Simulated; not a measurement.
SbPd:

```xyz
4
Lattice="4.0753 0.0000 0.0000 -2.0377 3.5293 0.0000 0.0000 0.0000 5.5910" Properties=species:S:1:pos:R:3 pbc="T T T"
Sb    2.0377    1.1764    4.1932
Sb    0.0000    2.3529    1.3978
Pd    0.0000    0.0000    2.7955
Pd    0.0000    0.0000    0.0000
```

```yaml
Program: an electronic-structure code
Task: single point
Functional: PBEsol
Potentials_or_basis: all-electron LAPW, scalar-relativistic
Cutoff: 269 eV (chosen from the basis error)
Basis_error_allowed: 0.001 eV/atom
k_mesh: 8 × 8 × 5
Occupations: fermi-dirac, width 0.05 eV
Spin: no spin polarisation
```

On this cell: pressure 0.5 GPa; largest force under 0.003 eV/Å; band gap on the k mesh none (metal or under the smearing width).

The same run follows on a disturbed copy (atoms moved at random, drawn with an rms of 0.05 Å):

```
CELL_PARAMETERS angstrom
4.07530 0.00000 0.00000
-2.03765 3.52931 0.00000
0.00000 0.00000 5.59100
ATOMIC_POSITIONS crystal
Sb 0.66092 0.32682 0.75564
Sb 0.32654 0.65866 0.24512
Pd 0.99872 0.99140 0.50444
Pd 0.00284 0.00367 0.00574
```

Problem. What does the disturbed cell give?

Solution. The energy (extrapolated to zero smearing) moves by +3.8 meV/atom; pressure 0.6 GPa; largest force 0.370 eV/Å; band gap on the k mesh none (metal or under the smearing width).

Forces in eV/Å, atoms in the order of the input:
```
Sb   0.109  0.081 -0.133
Sb   0.109  0.149  0.321
Pd  -0.110 -0.035 -0.030
Pd  -0.107 -0.194 -0.157
```

Stress tensor (GPa, compression positive):
```
 0.78 -0.01  0.01
-0.01  1.07  0.09
 0.01  0.09 -0.05
```

Cost: of two timed runs behind this (PBEsol single point; inputs of 4 atoms), the shorter took 19 s of wall time and the longer 3.4 min, on 2 threads of Arm Neoverse V2. Launch command: `dft run input.yaml --threads 2 --pin off --max-ram 8192MiB --backend cpu --events-out ev --progress --plain --runs-dir out`. The hosts were shared, so the times are rough. The program was a development build.
